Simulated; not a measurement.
# Li$_{2}$GeTeO$_{6}$: reading a single point

```xyz
10
Lattice="2.5325 4.3865 0.0000 -2.5325 4.3865 0.0000 0.0000 -2.9243 4.8444" Properties=species:S:1:pos:R:3 pbc="T T T"
Li    0.0000    0.0000    4.3842
Li    0.0000    0.0000    0.4699
Ge    0.0000    2.9243    2.5241
Te    0.0000    5.8487    2.3294
O     0.6483    4.4157    3.5122
O    -1.6158    2.7401    3.5122
O     0.9674    1.6172    3.5122
O    -0.8915    1.6435    1.3322
O     1.5550    2.7927    1.3322
O    -0.6635    4.3368    1.3322
```

Method: r2SCAN, no spin polarisation; PAW, plane waves to 500 eV, 6×6×6 Γ-centred mesh, fermi-dirac occupations (width 0.1 eV), atoms fixed.

**Question.** Which atom feels the largest force, and which way?

**Answer.** The largest is on O7 (and as large on other atoms): 0.53 eV/Å, components (0.08, 0.15, -0.51). It makes 53° with the line to a nearest neighbour, Ge3 at 1.90 Å.

**Question.** How is the charge shared?

**Answer.** Bader charges in e: Li +0.92, Ge +2.48, Te +3.36, O -1.28. In the mean Te gives up most and O takes most.

**Question.** Which orbitals make up the band edges?

**Answer.** Within 0.7 eV of the edges, the states project mainly on O p (98 %) below the gap and on O p (43 %), Te s (25 %) and O s (14 %) above it.

**Question.** Is there a gap, and of what kind?

**Answer.** The gap is 3.82 eV, indirect (the least direct gap found is 3.99 eV).

Origin: a database entry at a rescaled volume. 

Timing: the run behind this (10 atoms in its input) took 2.8 min of wall time on one thread (processor not recorded). The program was a development build.
